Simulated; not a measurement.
# ZrSiS: from ZrS2 and ZrSi2, part 2 of 3

Aim: the energy of forming ZrSiS from ZrS2 and ZrSi2. Each solid is relaxed by PAW and solved again at that cell by the other methods. The runs shown use PAW and LAPW. Its runs: product relaxed (PAW); product (LAPW); reactant 1 relaxed (PAW); reactant 1 (LAPW); reactant 2 relaxed (PAW); reactant 2 (LAPW).

DFT LDA; a database cell (COD).

### 5 Reactant 1 relaxed, PAW

input.yaml reads:

```yaml
crystal:
  lattice:
    - [3.6913825498, 0.0, 0.0]
    - [-1.8456912749, 3.1968310632, 0.0]
    - [0.0, 0.0, 6.04107701]
  atoms:
    - { symbol: Zr, position: [0.0, 0.0, 0.0] }
    - { symbol: S, position: [0.6666666667, 0.3333333333, 0.76209003] }
    - { symbol: S, position: [0.3333333333, 0.6666666667, 0.23790997] }
kpoints:
  mp_grid: { grid: [9, 9, 5] }
scf:
  occupations: { method: fermi_dirac, width: 0.02 }
hamiltonian:
  xc: lda
  pseudopotentials: { kind: paw }
output:
  forces: true
  stress: true
  eigenvalues: true
  write_density: true
  write_potential: true
  elf: true
  volumetric_format: npy
relax:
  f_tol: 0.005
  max_steps: 50
  cell: {}
```

Run with:

```bash
dft run input.yaml --threads 2 --pin off --max-ram 5120MiB --backend cpu --events-out ev --progress --plain --runs-dir out
```

Log:

```text
Engine: dft
Pseudopotentials: kind: paw
Pseudopotential: Zr, paw, valence charge 12, recommended cutoff 420 eV (normal)
Pseudopotential: S, paw, valence charge 6, recommended cutoff 420 eV (normal)
Functional definition: SPW92
  exchange = slater_x
  correlation = pw_c
Crystal: 3 atoms, lattice volume = 71.289 Å³
Basis set: ecut = 420 eV, 1389 PW (Γ)
Bands: 16, of which v1, the nominal top of the filled ones, is band 12 counted from 1 (11 counted from 0)
Symmetry: 12 space group operations
Space group: P-3m1 (ITA 164), of the structure as read, at distance tolerance 4.1e-5 Å
k-points: 50 of 405
Non-local potential: Zr, projectors of the file, l = 0: 3, l = 1: 2, l = 2: 2, l = 3: 2
Non-local potential: S, projectors of the file, l = 0: 2, l = 1: 2, l = 2: 2
PAW form: soft (Blöchl's): semilocal exchange-correlation on the pseudo side does not see the compensation charge
PAW frozen core: Zr, regenerated for the run's functional, and the local potential with it (the file was generated under x = pbe(κ = 0.804, μ = 0.2195149727645171), c = pbe(β = 0.06672455060314922))
PAW frozen core: S, regenerated for the run's functional, and the local potential with it (the file was generated under x = pbe(κ = 0.804, μ = 0.2195149727645171), c = pbe(β = 0.06672455060314922))
PAW one-centre angular grid: Zr, 590 points (default); XC on 64 Gauss nodes
PAW one-centre angular grid: S, 110 points (default); XC on 64 Gauss nodes
Initial density: superposition of atomic densities (neutral atoms: chi_scale 0, normalization atom), corrected by the library's trained network
Initial wavefunctions: pseudopotential atomic-orbital guess
Functional: x = slater, c = lda
SCF iter   1: F=—  HF=-5821.200170 eV  |F-HF|=—  |Δ(HF+E_count)|=         —  Δρ=6.67e-3  dr2=5.09e-2  ethr=1.77e-3  ⟨swp⟩=6.0  Hψ=4458  notcnv=0
preconditioner: auto → Resta (q_TF=auto, 2.276 Å⁻¹)  ε∞=6.4  [insulator: Δε(μ)=0.844 eV  Ē_g=7.567 eV  σ=0.020 eV  W_gap=1.00  n_scr=22 (ndim 8)  ℏωp=17.6 eV  f_vac=0.029  D(μ)=0.00/eV (n_scr^D=0)  ε∞_Penn≈6.4]
SCF iter   2: F=—  HF=-5821.190981 eV  |F-HF|=—  |Δ(HF+E_count)|=   9.19e-3  Δρ=2.89e-3  dr2=3.00e-3  ethr=2.12e-4  ⟨swp⟩=2.0  Hψ=1399  notcnv=0
SCF iter   3: F=—  HF=-5821.190524 eV  |F-HF|=—  |Δ(HF+E_count)|=   4.57e-4  Δρ=1.35e-3  dr2=8.76e-4  ethr=1.25e-5  ⟨swp⟩=1.0  Hψ=800  notcnv=0
SCF iter   4: F=—  HF=-5821.190414 eV  |F-HF|=—  |Δ(HF+E_count)|=   1.09e-4  Δρ=1.56e-4  dr2=3.09e-5  ethr=3.65e-6  ⟨swp⟩=1.8  Hψ=1033  notcnv=0
SCF iter   5: F=—  HF=-5821.190418 eV  |F-HF|=—  |Δ(HF+E_count)|=   3.46e-6  Δρ=4.47e-5  dr2=1.93e-6  ethr=1.29e-7  ⟨swp⟩=2.8  Hψ=1290  notcnv=0
SCF iter   6: F=-5821.190419 eV  HF=-5821.190419 eV  |F-HF|=2.04e-8  |Δ(HF+E_count)|=   1.10e-6  Δρ=7.00e-6  dr2=5.44e-8  ethr=4.17e-10  ⟨swp⟩=7.3  Hψ=5177  notcnv=0
SCF 1 converged in 6 iterations: F = -5821.190419 eV  dr2 = 5.44e-8
relax step   1: F+E_penalty+E_count = -5821.19041905 eV  Δ(F+E_penalty+E_count) = +0.000e0 eV  max|allowed force component| = 2.989e-1 eV/Å  Δτ_max = 0.0000 Å  P = -4.557 GPa  Ω = 71.289 Å³  (6 SCF iters, dr2 threshold 1.00e-7 eV, accepted)
Crystal: 3 atoms, lattice volume = 62.177 Å³
Basis set: ecut = 420 eV, 1225 PW (Γ)
Initial density: handed on by an earlier stage of this run
Initial wavefunctions: those handed on with the density
iter 1 solved again at ethr=2.21e-3 eV; its pass at ethr=3.10e-3 eV (dr2=5.31e-1 eV) is discarded
SCF iter   1: F=—  HF=-5821.344358 eV  |F-HF|=—  |Δ(HF+E_count)|=         —  Δρ=1.36e-2  dr2=5.35e-1  ethr=2.21e-3  ⟨swp⟩=1.0  Hψ=5660  notcnv=0
preconditioner: auto → none  [insulator: Δε(μ)=0.313 eV  Ē_g=7.941 eV  σ=0.020 eV  W_gap=1.00  n_scr=10 (ndim 8)  ℏωp=18.8 eV  f_vac=0.002  D(μ)=0.00/eV (n_scr^D=0)  ε∞_Penn≈6.6]
SCF iter   2: F=—  HF=-5821.250586 eV  |F-HF|=—  |Δ(HF+E_count)|=   9.38e-2  Δρ=6.00e-3  dr2=6.74e-2  ethr=2.21e-3  ⟨swp⟩=2.3  Hψ=1317  notcnv=0
SCF iter   3: F=—  HF=-5821.231710 eV  |F-HF|=—  |Δ(HF+E_count)|=   1.89e-2  Δρ=1.91e-3  dr2=2.95e-3  ethr=2.81e-4  ⟨swp⟩=2.1  Hψ=1440  notcnv=0
SCF iter   4: F=—  HF=-5821.230998 eV  |F-HF|=—  |Δ(HF+E_count)|=   7.12e-4  Δρ=4.98e-4  dr2=8.06e-5  ethr=1.23e-5  ⟨swp⟩=2.6  Hψ=1432  notcnv=0
SCF iter   5: F=—  HF=-5821.230991 eV  |F-HF|=—  |Δ(HF+E_count)|=   7.49e-6  Δρ=4.86e-5  dr2=1.74e-6  ethr=3.36e-7  ⟨swp⟩=2.7  Hψ=1392  notcnv=0
SCF iter   6: F=-5821.230990 eV  HF=-5821.230990 eV  |F-HF|=1.05e-7  |Δ(HF+E_count)|=   4.29e-7  Δρ=1.36e-5  dr2=1.42e-7  ethr=1.25e-9  ⟨swp⟩=10.2  Hψ=6194  notcnv=0
SCF 2 converged in 6 iterations: F = -5821.230990 eV  dr2 = 1.42e-7
relax step   2: F+E_penalty+E_count = -5821.23098997 eV  Δ(F+E_penalty+E_count) = -4.057e-2 eV  max|allowed force component| = 1.380e-1 eV/Å  Δτ_max = 0.1022 Å  P = +3.155 GPa  Ω = 62.177 Å³  energy of the carried Pulay correction = +1.015e-3 eV  (6 SCF iters, dr2 threshold 3.00e-7 eV, accepted)
Crystal: 3 atoms, lattice volume = 64.481 Å³
Basis set: ecut = 420 eV, 1243 PW (Γ)
iter 1 solved again at ethr=3.03e-4 eV; its pass at ethr=3.10e-3 eV (dr2=7.27e-2 eV) is discarded
SCF iter   1: F=—  HF=-5821.286854 eV  |F-HF|=—  |Δ(HF+E_count)|=         —  Δρ=4.97e-3  dr2=6.96e-2  ethr=3.03e-4  ⟨swp⟩=1.0  Hψ=5711  notcnv=0
preconditioner: auto → Resta (q_TF=auto, 2.314 Å⁻¹)  ε∞=6.3  [insulator: Δε(μ)=0.685 eV  Ē_g=7.999 eV  σ=0.020 eV  W_gap=1.00  n_scr=22 (ndim 8)  ℏωp=18.5 eV  f_vac=0.008  D(μ)=0.00/eV (n_scr^D=0)  ε∞_Penn≈6.3]
SCF iter   2: F=—  HF=-5821.273898 eV  |F-HF|=—  |Δ(HF+E_count)|=   1.30e-2  Δρ=1.69e-3  dr2=4.87e-3  ethr=2.90e-4  ⟨swp⟩=2.0  Hψ=1210  notcnv=0
SCF iter   3: F=—  HF=-5821.272575 eV  |F-HF|=—  |Δ(HF+E_count)|=   1.32e-3  Δρ=6.95e-4  dr2=9.63e-4  ethr=2.03e-5  ⟨swp⟩=2.0  Hψ=1093  notcnv=0
SCF iter   4: F=—  HF=-5821.272340 eV  |F-HF|=—  |Δ(HF+E_count)|=   2.35e-4  Δρ=2.41e-4  dr2=5.09e-5  ethr=4.01e-6  ⟨swp⟩=2.0  Hψ=1098  notcnv=0
SCF iter   5: F=—  HF=-5821.272336 eV  |F-HF|=—  |Δ(HF+E_count)|=   4.14e-6  Δρ=4.30e-5  dr2=1.47e-6  ethr=2.12e-7  ⟨swp⟩=2.3  Hψ=1170  notcnv=0
SCF iter   6: F=-5821.272337 eV  HF=-5821.272337 eV  |F-HF|=1.93e-8  |Δ(HF+E_count)|=   3.89e-7  Δρ=7.17e-6  dr2=5.38e-8  ethr=1.25e-9  ⟨swp⟩=10.2  Hψ=5896  notcnv=0
SCF 3 converged in 6 iterations: F = -5821.272337 eV  dr2 = 5.38e-8
relax step   3: F+E_penalty+E_count = -5821.27233668 eV  Δ(F+E_penalty+E_count) = -4.135e-2 eV  max|allowed force component| = 1.815e-2 eV/Å  Δτ_max = 0.0135 Å  P = -0.338 GPa  Ω = 64.481 Å³  energy of the carried Pulay correction = +7.453e-4 eV  (6 SCF iters, dr2 threshold 3.00e-7 eV, accepted)
Crystal: 3 atoms, lattice volume = 63.212 Å³
Basis set: ecut = 420 eV, 1231 PW (Γ)
iter 1 solved again at ethr=1.64e-5 eV; its pass at ethr=3.10e-3 eV (dr2=3.95e-3 eV) is discarded
SCF iter   1: F=—  HF=-5821.276929 eV  |F-HF|=—  |Δ(HF+E_count)|=         —  Δρ=1.69e-3  dr2=4.17e-3  ethr=1.64e-5  ⟨swp⟩=1.9  Hψ=5677  notcnv=0
preconditioner: auto → Resta (q_TF=auto, 2.322 Å⁻¹)  ε∞=6.5  [insulator: Δε(μ)=0.483 eV  Ē_g=7.942 eV  σ=0.020 eV  W_gap=1.00  n_scr=22 (ndim 8)  ℏωp=18.7 eV  f_vac=0.003  D(μ)=0.00/eV (n_scr^D=0)  ε∞_Penn≈6.5]
SCF iter   2: F=—  HF=-5821.276053 eV  |F-HF|=—  |Δ(HF+E_count)|=   8.76e-4  Δρ=8.87e-4  dr2=8.95e-4  ethr=1.64e-5  ⟨swp⟩=2.4  Hψ=1048  notcnv=0
SCF iter   3: F=—  HF=-5821.275798 eV  |F-HF|=—  |Δ(HF+E_count)|=   2.55e-4  Δρ=2.26e-4  dr2=9.39e-5  ethr=3.73e-6  ⟨swp⟩=2.0  Hψ=1112  notcnv=0
SCF iter   4: F=—  HF=-5821.275781 eV  |F-HF|=—  |Δ(HF+E_count)|=   1.69e-5  Δρ=9.45e-5  dr2=7.13e-6  ethr=3.91e-7  ⟨swp⟩=2.2  Hψ=1060  notcnv=0
SCF iter   5: F=-5821.275782 eV  HF=-5821.275782 eV  |F-HF|=3.48e-8  |Δ(HF+E_count)|=   1.32e-7  Δρ=1.90e-5  dr2=2.44e-7  ethr=1.25e-9  ⟨swp⟩=7.7  Hψ=5840  notcnv=0
SCF 4 converged in 5 iterations: F = -5821.275782 eV  dr2 = 2.44e-7
relax step   4: F+E_penalty+E_count = -5821.27578155 eV  Δ(F+E_penalty+E_count) = -3.445e-3 eV  max|allowed force component| = 1.820e-2 eV/Å  Δτ_max = 0.0282 Å  P = -0.039 GPa  Ω = 63.212 Å³  energy of the carried Pulay correction = +8.926e-4 eV  (5 SCF iters, dr2 threshold 3.00e-7 eV, accepted)
Crystal: 3 atoms, lattice volume = 63.318 Å³
iter 1 solved again at ethr=1.72e-7 eV; its pass at ethr=3.10e-3 eV (dr2=4.13e-5 eV) is discarded
SCF iter   1: F=—  HF=-5821.275821 eV  |F-HF|=—  |Δ(HF+E_count)|=         —  Δρ=1.62e-4  dr2=3.92e-5  ethr=1.72e-7  ⟨swp⟩=2.7  Hψ=5309  notcnv=0
preconditioner: auto → Resta (q_TF=auto, 2.321 Å⁻¹)  ε∞=6.5  [insulator: Δε(μ)=0.510 eV  Ē_g=7.950 eV  σ=0.020 eV  W_gap=1.00  n_scr=22 (ndim 8)  ℏωp=18.7 eV  f_vac=0.004  D(μ)=0.00/eV (n_scr^D=0)  ε∞_Penn≈6.5]
SCF iter   2: F=—  HF=-5821.275813 eV  |F-HF|=—  |Δ(HF+E_count)|=   8.10e-6  Δρ=8.63e-5  dr2=7.74e-6  ethr=1.63e-7  ⟨swp⟩=2.5  Hψ=1048  notcnv=0
SCF iter   3: F=—  HF=-5821.275810 eV  |F-HF|=—  |Δ(HF+E_count)|=   2.98e-6  Δρ=2.36e-5  dr2=1.01e-6  ethr=3.22e-8  ⟨swp⟩=2.1  Hψ=1092  notcnv=0
SCF iter   4: F=—  HF=-5821.275810 eV  |F-HF|=—  |Δ(HF+E_count)|=   2.38e-7  Δρ=8.96e-6  dr2=6.16e-8  ethr=4.20e-9  ⟨swp⟩=2.1  Hψ=1072  notcnv=0
SCF iter   5: F=-5821.275810 eV  HF=-5821.275810 eV  |F-HF|=1.73e-10  |Δ(HF+E_count)|=   4.57e-9  Δρ=2.01e-6  dr2=2.26e-9  ethr=8.62e-11  ⟨swp⟩=7.8  Hψ=4455  notcnv=0
SCF 5 converged in 5 iterations: F = -5821.275810 eV  dr2 = 2.26e-9
relax step   5: F+E_penalty+E_count = -5821.27580953 eV  Δ(F+E_penalty+E_count) = -2.798e-5 eV  max|allowed force component| = 5.967e-4 eV/Å  Δτ_max = 0.0037 Å  P = -0.002 GPa  Ω = 63.318 Å³  energy of the carried Pulay correction = +8.802e-4 eV  (5 SCF iters, dr2 threshold 2.07e-8 eV, accepted)
Initial wavefunctions: pseudopotential atomic-orbital guess (no wavefunctions were taken with the density)
iter 1 solved again at ethr=1.57e-7 eV; its pass at ethr=3.10e-3 eV (dr2=3.78e-5 eV) is discarded
SCF iter   1: F=—  HF=-5821.275146 eV  |F-HF|=—  |Δ(HF+E_count)|=         —  Δρ=8.28e-5  dr2=4.41e-7  ethr=1.57e-7  ⟨swp⟩=3.0  Hψ=6394  notcnv=0
preconditioner: auto → Resta (q_TF=auto, 2.321 Å⁻¹)  ε∞=6.5  [insulator: Δε(μ)=0.509 eV  Ē_g=7.949 eV  σ=0.020 eV  W_gap=1.00  n_scr=22 (ndim 8)  ℏωp=18.7 eV  f_vac=0.004  D(μ)=0.00/eV (n_scr^D=0)  ε∞_Penn≈6.5]
SCF iter   2: F=—  HF=-5821.275146 eV  |F-HF|=—  |Δ(HF+E_count)|=   5.33e-8  Δρ=4.35e-5  dr2=1.22e-7  ethr=1.84e-9  ⟨swp⟩=1.9  Hψ=1003  notcnv=0
SCF iter   3: F=—  HF=-5821.275146 eV  |F-HF|=—  |Δ(HF+E_count)|=   1.76e-7  Δρ=5.39e-7  dr2=1.63e-10  ethr=5.07e-10  ⟨swp⟩=1.0  Hψ=800  notcnv=0
SCF iter   4: F=—  HF=-5821.275146 eV  |F-HF|=—  |Δ(HF+E_count)|=  2.36e-11  Δρ=2.14e-7  dr2=3.33e-11  ethr=1.00e-12  ⟨swp⟩=6.3  Hψ=3918  notcnv=0
SCF iter   5: F=-5821.275146 eV  HF=-5821.275146 eV  |F-HF|=1.55e-11  |Δ(HF+E_count)|=  1.82e-12  Δρ=1.06e-7  dr2=2.03e-11  ethr=1.00e-12  ⟨swp⟩=5.1  Hψ=3205  notcnv=0
SCF 6 converged in 5 iterations: F = -5821.275146 eV  dr2 = 2.03e-11
relax step   6: F+E_penalty+E_count = -5821.27514641 eV  Δ(F+E_penalty+E_count) = +6.631e-4 eV  max|allowed force component| = 6.966e-4 eV/Å  Δτ_max = 0.0000 Å  P = -0.008 GPa  Ω = 63.318 Å³  stress off target by 1.52e-2 GPa  SCF on the basis re-selected at this cell (its energy is not comparable with the rows above)  (5 SCF iters)
basis re-selected at this cell: Δ(F+E_penalty+E_count) = +6.631e-4 eV, ΔP = -0.006 GPa vs the last step (what re-selecting the basis moved, of the pressure what is left beyond the Pulay correction that the steps carried, after the strain that the cell walked since its last selection, with what the two solves' SCF thresholds leave and, on support functions, any second-order correction that the steps lacked; it is no measure of the basis error at this ecutwfc). The dense FFT grid was sized anew with the basis: this SCF ran on 25×25×40 points, the steps before it on 25×25×45, so part of this shift can come from that change (see relax.cell in the input reference). This SCF's stress stands 1.52e-2 GPa from its target on what of the cell is left free (relax.cell.stress_tol is 5.00e-2 GPa) and its largest allowed force component is 6.97e-4 eV/Å (relax.f_tol is 5.00e-3 eV/Å): within both
SCF converged after 5 iterations
Free energy (F): -5821.275146 eV
Harris-Foulkes:  -5821.275146 eV  (|F-HF|=1.55e-11)
Internal energy: -5821.275146 eV  (E = F + TS)
E sigma→0 (E₀):  -5821.275146 eV
Entropy (-TS):   -0.000000 eV (-0.000 meV/atom)
Fermi energy:    8.292754 eV
--- Per-component energies (eV) ---
  E_band       = -146.837297
  E_kinetic    = 549.921828
  E_local      = -1205.583348  (includes V_loc(G=0)·N_el)
  E_nonlocal   = 141.056183
  E_hartree    = 414.824486
  E_xc         = -354.620104
  E_vxc        = -368.140342  (∫ρ·V_xc dr)
  E_paw        = -3986.195514  (= ΣΔE_a)
  E_vpaw       = -93.740724  (= ΣTr[D̂ρ^β])
  E_aug_tail   = 0.000025  (compensation charges beyond the density's cutoff)
  E_ewald      = -1381.355499
  E_core_change = 0.676796  (= ΣΔE_core)
  E_smearing   = -0.000000  (= −TS)
  E_closure    = -0.000000  (closes the sum)
  Σ components = -5821.275146   (vs F -5821.275146, Δ=0.00e0)
--- Forces (eV/Å), atoms counted from 1 ---
  atom   1  Zr     0.00000000     0.00000000     0.00000000
  atom   2  S     -0.00000000    -0.00000000    -0.00069656
  atom   3  S      0.00000000     0.00000000     0.00069656
  max |Σ_I F_I| component: 1.85e-17 eV/Å
--- Stress (GPa, compression-positive) ---
       -0.004281       0.000000      -0.000000
        0.000000      -0.004281       0.000000
        0.000000       0.000000      -0.015218
  P = ⅓ Tr σ = -0.0079 GPa (-0.079 kbar)
--- Band table (eV; the first three rows and the last of 50) ---
  k-point 0: bands = ["-40.8497", "-19.0089", "-18.8288", "-18.8288", "-5.1306", "-3.3501", "2.9681", "4.9608", "4.9608", "7.8168", "7.8168", "8.0537", "9.3500", "9.3500", "10.0398", "12.7026"]
  k-point 1: bands = ["-40.8497", "-19.0094", "-18.8288", "-18.8288", "-5.0214", "-3.5392", "3.3321", "4.9829", "4.9829", "7.2862", "7.7352", "7.7352", "9.3294", "9.3294", "10.3096", "12.9012"]
  k-point 2: bands = ["-40.8497", "-19.0102", "-18.8288", "-18.8288", "-4.7648", "-3.9158", "4.1997", "5.0201", "5.0201", "6.0146", "7.6080", "7.6080", "9.2948", "9.2948", "10.4963", "13.2526"]
  k-point 49: bands = ["-40.8204", "-19.0587", "-19.0587", "-18.9235", "-3.6227", "-3.6227", "4.0563", "4.0563", "4.5966", "5.6683", "5.9470", "5.9470", "10.1929", "10.6666", "10.6666", "13.6511"]
--- Relaxed structure (5 steps of the walk, 5 accepted, 1 SCFs on fresh bases) ---
  F+E_penalty+E_count = -5821.27514641 eV   max|allowed force component| = 6.966e-4 eV/Å   (the final SCF, on the basis selected at the relaxed cell)
  cell:  # Å, volume = 63.3181 Å³
    - [3.595781208732064, 0.0, 0.0]
    - [-1.797890604366032, 3.1140378732126828, -1.9006220818462365e-32]
    - [0.0, -3.591620619396269e-32, 5.6547148998092345]
  atoms:
    - { symbol: Zr, position: [3.013602346819464e-34, 2.150410767557582e-34, 9.571822337337422e-20] }
    - { symbol: S, position: [0.6666666666666666, 0.33333333333333337, 0.7433388884560073] }
    - { symbol: S, position: [0.33333333333333337, 0.6666666666666667, 0.2566611115439927] }
```

Wall time 8.1 s (2 threads of AMD EPYC 7B13 (Zen 3), shared host); peak memory 0.44 GiB.

Relaxation path:

| step | energy from step 1 (eV/cell) | largest force component (eV/Å) | pressure (GPa) | volume (Å³) |
| --- | --- | --- | --- | --- |
| 1 | 0.0000 | 0.2989 | -4.56 | 71.29 |
| 2 | -0.0406 | 0.1380 | 3.15 | 62.18 |
| 3 | -0.0819 | 0.0181 | -0.34 | 64.48 |
| 4 | -0.0854 | 0.0182 | -0.04 | 63.21 |
| 5 | -0.0854 | 0.0006 | 0.00 | 63.32 |
| 6 | -0.0847 | 0.0007 | -0.01 | 63.32 |

Step 1 is the start. Step 6 repeats the geometry before on a plane-wave basis chosen anew for that cell, so the energy can jump there without any move; the table keeps such jumps.

| input's cell | before | after | change |
| --- | --- | --- | --- |
| a (Å) | 3.691 | 3.596 | -2.6 % |
| b (Å) | 3.691 | 3.596 | -2.6 % |
| c (Å) | 6.041 | 5.655 | -6.4 % |
| volume (Å³/atom) | 23.76 | 21.11 | -11.2 % |

The largest move, 0.11 Å, apart from the change of the cell, is shared by several atoms, S2 among them.

Read from it: pressure -0.01 GPa; gap on the k mesh 0.51 eV (an odd mesh misses the zone boundary).

### 6 Reactant 1, LAPW

input.yaml reads:

```yaml
crystal:
  lattice:
    - [3.5957812087, 0.0, 0.0]
    - [-1.7978906044, 3.1140378732, 0.0]
    - [0.0, 0.0, 5.6547148998]
  atoms:
    - { symbol: Zr, position: [0.0, 0.0, 0.0] }
    - { symbol: S, position: [0.6666666667, 0.3333333333, 0.7433388885] }
    - { symbol: S, position: [0.3333333333, 0.6666666667, 0.2566611115] }
kpoints:
  mp_grid: { grid: [9, 9, 5] }
scf:
  occupations: { method: fermi_dirac, width: 0.02 }
hamiltonian:
  xc: lda
  pseudopotentials: { kind: all_electron, lapw: { basis_error: 0.0005 } }
output:
  forces: true
  stress: true
  eigenvalues: true
```

Run with:

```bash
dft run input.yaml --threads 2 --pin off --max-ram 5120MiB --backend cpu --events-out ev --progress --plain --runs-dir out
```

Log, shortened:

```text
LAPW: plane waves up to 7.971 Å⁻¹, error target 5.0e-4 eV per atom; small_component_spin mean_spin; S in spheres of 1.155 Å, 14 of its electrons in bands, Dirac shells []; Zr in spheres of 1.378 Å, 30 of its electrons in bands, Dirac shells []
[...]
[... 1 set-up line as earlier in the session ...]
Pseudopotential: Zr, LAPW, valence charge 30, Koelling and Harmon's equation, gaussian nucleus
[...]
--- Forces (eV/Å), atoms counted from 1 ---
  atom   1  Zr     0.00000000     0.00000000     0.00000000
  atom   2  S      0.00000000     0.00000000    -0.00387239
  atom   3  S     -0.00000000     0.00000000     0.00387239
[...]
--- Stress (GPa, compression-positive) ---
        0.033231      -0.000000       0.000000
       -0.000000       0.033231       0.000000
        0.000000       0.000000       0.012764
  P = ⅓ Tr σ = 0.0264 GPa (0.264 kbar)
--- Band table (eV; the first three rows and the last of 50) ---
[...]
```

Run time: 9 s. Hardware: 2 threads of AMD EPYC 7B13 (Zen 3), shared host; peak memory 0.47 GiB.

This run gives: pressure 0.03 GPa; gap on the k mesh 0.51 eV (an odd mesh misses the zone boundary); largest force 0.004 eV/Å.

### 7 Reactant 2 relaxed, PAW

input.yaml reads:

```yaml
crystal:
  lattice:
    - [1.853, -7.3675, 0.0]
    - [1.853, 7.3675, 0.0]
    - [0.0, 0.0, 3.672]
  atoms:
    - { symbol: Zr, position: [0.8946, 0.1054, 0.25] }
    - { symbol: Zr, position: [0.1054, 0.8946, 0.75] }
    - { symbol: Si, position: [0.5522, 0.4478, 0.25] }
    - { symbol: Si, position: [0.4478, 0.5522, 0.75] }
    - { symbol: Si, position: [0.2496, 0.7504, 0.25] }
    - { symbol: Si, position: [0.7504, 0.2496, 0.75] }
kpoints:
  mp_grid: { grid: [9, 9, 9] }
scf:
  occupations: { method: fermi_dirac, width: 0.05 }
hamiltonian:
  xc: lda
  pseudopotentials: { kind: paw }
output:
  forces: true
  stress: true
  eigenvalues: true
relax:
  f_tol: 0.005
  max_steps: 50
  cell: {}
```

Run with:

```bash
dft run input.yaml --threads 2 --pin off --max-ram 5120MiB --backend cpu --events-out ev --progress --plain --runs-dir out
```

Log, shortened:

```text
[...]
[... 4 set-up lines as earlier in the session ...]
[...]
Crystal: 6 atoms, lattice volume = 100.260 Å³
Basis set: ecut = 420 eV, 1963 PW (Γ), FFT grids on a1+a2, a2, a3
Bands: 26, of which v1, the nominal top of the filled ones, is band 20 counted from 1 (19 counted from 0)
[...]
relax step   3: F+E_penalty+E_count = -10594.09105516 eV  Δ(F+E_penalty+E_count) = -7.478e-2 eV  max|allowed force component| = 1.634e-2 eV/Å  Δτ_max = 0.0203 Å  P = -0.260 GPa  Ω = 96.377 Å³  energy of the carried Pulay correction = +1.061e-3 eV  (8 SCF iters, accepted)
[...]
SCF iter   5: F=-10594.091581 eV  HF=-10594.091581 eV  |F-HF|=8.27e-9  |Δ(HF+E_count)|=   1.23e-7  Δρ=3.46e-6  dr2=1.60e-8  ethr=1.40e-9  ⟨swp⟩=5.3  Hψ=13213  notcnv=0
[...]
```

(Part 2 of 3 ends here.)
